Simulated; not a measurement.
# ScPt: response to strain

Aim: deform ScPt (z strained by -1.5 % at fixed volume) and compute stress, forces and field gradients with LAPW, PAW and all-electron datasets made for the crystal.

Method: DFT PBE, scalar-relativistic.

### Step 1. The starting structure

Symmetry: Pm-3m, No. 221, cubic system. The conventional cell has a = 3.270 Å, b = 3.270 Å, c = 3.270 Å, α = 90.00°, β = 90.00°, γ = 90.00°. Sc (site symmetry m-3m) has 8 Pt at 2.83 Å as nearest neighbours. Pt (site symmetry m-3m) has 8 Sc at 2.83 Å as nearest neighbours.

Structure file:

```xyz
2
Lattice="3.2700 0.0000 0.0000 0.0000 3.2700 0.0000 0.0000 0.0000 3.2700" Properties=species:S:1:pos:R:3 pbc="T T T"
Sc    1.6350    1.6350    1.6350
Pt    0.0000    0.0000    0.0000
```

Atoms are numbered in the order of the input: Sc1, Pt2.

### Step 2. The deformed structure

Space group Pm-3m before, P4/mmm after.

### Step 3. Full-potential LAPW

Contents of input.yaml:

```yaml
crystal:
  lattice:
    - [3.2948044009, 0.0, 0.0]
    - [0.0, 3.2948044009, 0.0]
    - [0.0, 0.0, 3.22095]
  atoms:
    - { symbol: Sc, position: [0.5, 0.5, 0.5] }
    - { symbol: Pt, position: [0.0, 0.0, 0.0] }
kpoints:
  mp_grid: { grid: [11, 11, 11] }
scf:
  occupations: { method: fermi_dirac, width: 0.08 }
hamiltonian:
  xc: pbe
  pseudopotentials: { kind: all_electron, lapw: { basis_error: 0.00025 } }
output:
  forces: true
  stress: true
  eigenvalues: true
```

Log (excerpt; [...] marks lines left out):

```text
LAPW: plane waves up to 8.508 Å⁻¹, error target 2.5e-4 eV per atom; small_component_spin mean_spin; Sc in spheres of 1.372 Å, 17 of its electrons in bands, Dirac shells []; Pt in spheres of 1.460 Å, 42 of its electrons in bands, Dirac shells []
[...]
Pseudopotentials: kind: all_electron
Pseudopotential: Sc, LAPW, valence charge 17, Koelling and Harmon's equation, gaussian nucleus
Pseudopotential: Pt, LAPW, valence charge 42, Koelling and Harmon's equation, gaussian nucleus
Functional definition: PBE
[...]
Crystal: 2 atoms, lattice volume = 34.966 Å³
Basis set: ecut = 275.76536024811963 eV, 365 PW (Γ), exchange–correlation at level 2
Bands: 36, of which v1, the nominal top of the filled ones, is band 30 counted from 1 (29 counted from 0)
Symmetry: 16 space group operations
Space group: P4/mmm (ITA 123), of the structure as read, at distance tolerance 3.3e-5 Å
k-points: 126 of 1331
[...]
SCF iter   1: F=—  HF=-521756.013216 eV  |F-HF|=—  |Δ(HF+E_count)|=         —  Δρ=3.32e-2  dr2=3.80e-1  ethr=6.43e-4  ⟨swp⟩=2.3  Hψ=28805  notcnv=0
[...]
the basis was enlarged: its passes take 535.3 KiB over the memory plan, 1 of 1 planned eigensolver slots
[...]
SCF iter  10: F=-521755.312779 eV  HF=-521755.312779 eV  |F-HF|=3.56e-8  |Δ(HF+E_count)|=   1.85e-7  Δρ=1.31e-5  dr2=5.89e-8  ethr=1.44e-9  ⟨swp⟩=2.2  Hψ=13645  notcnv=0
[...]
SCF converged after 10 iterations
Free energy (F): -521755.312779 eV
[...]
E sigma→0 (E₀):  -521755.302107 eV
Entropy (-TS):   -0.021344 eV (-10.672 meV/atom)
Fermi energy:    19.804591 eV
[...]
--- Forces (eV/Å), atoms counted from 1 ---
  atom   1  Sc    -0.00000000     0.00000000     0.00000000
  atom   2  Pt    -0.00000000    -0.00000000     0.00000000
[...]
--- Stress (GPa, compression-positive) ---
        3.449869       0.000000       0.000000
        0.000000       3.449869       0.000000
        0.000000       0.000000       6.168145
  P = ⅓ Tr σ = 4.3560 GPa (43.560 kbar)
--- Band table (eV; the first three rows and the last of 126) ---
[...]
```

It took 29 s on 1 thread, shared host.

Result: pressure 4.36 GPa; no gap.

### Step 4. PAW with frozen cores

input.yaml, as its differences from that of step 3:

```diff
@@ -14,3 +14,3 @@
   xc: pbe
-  pseudopotentials: { kind: all_electron, lapw: { basis_error: 0.00025 } }
+  pseudopotentials: { kind: paw }
 output:
@@ -19 +19,2 @@
   eigenvalues: true
+  efg: { contact_densities: true }
```

Log (excerpt; [...] marks lines left out):

```text
Pt: output.efg is read without spin–orbit coupling, which moves field gradients at and beside such atoms by some per cent and up to a factor of two; PAW files take it under magnetization.noncollinear and magnetization.spin_orbit
[...]
Pseudopotentials: kind: paw
Pseudopotential: Sc, paw, valence charge 11, recommended cutoff 420 eV (normal)
Pseudopotential: Pt, paw, valence charge 18, recommended cutoff 420 eV (normal)
[... 1 set-up line as earlier in the session ...]
[...]
Crystal: 2 atoms, lattice volume = 34.966 Å³
Basis set: ecut = 420 eV, 723 PW (Γ), exchange–correlation on 48×48×48 points (8 copies of the dense FFT grid, shifted against one another)
Bands: 19, of which v1, the nominal top of the filled ones, is band 15 counted from 1 (14 counted from 0)
[... 2 set-up lines as earlier in the session ...]
k-points: 126 of 1331
[...]
  atom   1  Sc     0.00000000     0.00000000     0.00000000
  atom   2  Pt    -0.00000000    -0.00000000     0.00000000
[...]
--- Stress (GPa, compression-positive) ---
        3.440038       0.000000       0.000000
        0.000000       3.440038       0.000000
        0.000000       0.000000       6.161209
  P = ⅓ Tr σ = 4.3471 GPa (43.471 kbar)
--- PAW observables at the nuclei: V_zz in 10²¹ V/m², potentials from the cell's mean, atoms counted from 1 ---
  atom   1  Sc V_zz =    +0.143026   η = 0.0000   by run symmetry: allowed
            electrostatic potential = -2378.350171 V   contact ρ = 48560.820200 e/Å³
  atom   2  Pt V_zz =    -2.840139   η = 0.0000   by run symmetry: allowed
            electrostatic potential = -16119.923235 V   contact ρ = 12084745.003706 e/Å³
--- Band table (eV; the first three rows and the last of 126) ---
  k-point 0: bands = ["-81.4254", "-35.6400", "-35.6400", "-35.6233", "-32.6217", "-11.1514", "-11.1514", "-11.1354", "9.1098", "11.9711", "11.9860", "14.2789", "14.4145", "14.4145", "18.5815", "18.7715", "20.6664", "20.6664", "20.6743"]
[...]
```

Wall time 3.5 s (1 thread, shared host).

Read from it: pressure 4.35 GPa; no gap; Vzz Sc1 0.14 (η = 0.00), Pt2 -2.84 (η = 0.00) (10²¹ V/m²).

### Step 5. All-electron PAW on datasets made for the crystal

input.yaml, as its differences from that of step 4:

```diff
@@ -14,3 +14,3 @@
   xc: pbe
-  pseudopotentials: { kind: paw }
+  pseudopotentials: { kind: all_electron, datasets: crystal }
 output:
```

Log (excerpt; [...] marks lines left out):

```text
[...]
band count auto-derived: 21 (N_el = 29.0; filled up to band 15; 19 by the electrons, moments and atoms)
Pt: output.efg is read without spin–orbit coupling, which moves field gradients at and beside such atoms by some per cent and up to a factor of two; PAW files take it under magnetization.noncollinear and magnetization.spin_orbit
[...]
[... 1 set-up line as earlier in the session ...]
Pseudopotential: Sc, paw, valence charge 11, recommended cutoff 260 eV (normal), Koelling and Harmon's equation, gaussian nucleus
Pseudopotential: Pt, paw, valence charge 18, recommended cutoff 260 eV (normal), Koelling and Harmon's equation, gaussian nucleus
[... 1 set-up line as earlier in the session ...]
[...]
Crystal: 2 atoms, lattice volume = 34.966 Å³
Basis set: ecut = 260 eV, 341 PW (Γ), exchange–correlation on 36×36×36 points (8 copies of the dense FFT grid, shifted against one another)
[...]
  atom   1  Sc     0.00000000     0.00000000     0.00000000
  atom   2  Pt    -0.00000000    -0.00000000     0.00000000
[...]
--- Stress (GPa, compression-positive) ---
        3.454306       0.000000       0.000000
        0.000000       3.454306       0.000000
        0.000000       0.000000       6.172081
  P = ⅓ Tr σ = 4.3602 GPa (43.602 kbar)
--- PAW observables at the nuclei: V_zz in 10²¹ V/m², potentials from the cell's mean, atoms counted from 1 ---
  atom   1  Sc V_zz =    +0.143254   η = 0.0000   by run symmetry: allowed
            electrostatic potential = -2378.263250 V   contact ρ = 48606.610082 e/Å³
  atom   2  Pt V_zz =    -2.886830   η = 0.0000   by run symmetry: allowed
            electrostatic potential = -16120.017669 V   contact ρ = 12077814.209106 e/Å³
--- Band table (eV; the first three rows and the last of 126) ---
  k-point 0: bands = ["-78.8333", "-33.0461", "-33.0461", "-33.0300", "-30.0353", "-8.5642", "-8.5642", "-8.5482", "11.6970", "14.5593", "14.5741", "16.8685", "17.0038", "17.0038", "21.1707", "21.3608", "23.2556", "23.2556", "23.2635"]
[...]
```

Wall time 11 s (1 thread, shared host).

This run gives: pressure 4.36 GPa; no gap; Vzz Sc1 0.14 (η = 0.00), Pt2 -2.89 (η = 0.00) (10²¹ V/m²).

### Step 6. Stress and forces compared

Stress (GPa, compression positive):

```csv
method,xx,yy,zz,yz,xz,xy
LAPW,3.45,3.45,6.17,0.00,0.00,0.00
PAW,3.44,3.44,6.16,0.00,0.00,0.00
crystal datasets,3.45,3.45,6.17,0.00,0.00,0.00
```

| method | pressure (GPa) | Vzz Sc1 (10²¹ V/m²) | Vzz Pt2 (10²¹ V/m²) | SCF cycles, all passes | time |
| --- | --- | --- | --- | --- | --- |
| LAPW | 4.36 | – | – | 10 | 29 s |
| PAW | 4.35 | 0.14 | -2.84 | 6 | 3.5 s |
| crystal datasets | 4.36 | 0.14 | -2.89 | 9 | 11 s |

### Step 7. Outcome

| quantity | value |
| --- | --- |
| pressure | LAPW 4.36, PAW 4.35, crystal datasets 4.36 GPa |
| largest shear or deviatoric stress (LAPW) | 1.81 GPa |

What this shows: The largest part of the stress beyond the pressure is 1.81 GPa in size, in the zz component; the atoms are carried along and not relaxed. No run of the undeformed cell stands beside it, so the pressure holds what the given cell had before the change. PAW: stress within 0.01 GPa of LAPW. Crystal datasets: stress within 0.01 GPa of LAPW. Spin-orbit coupling is left out, though the cell holds Pt; in elements this heavy it can shift bands and gaps by tenths of an eV.
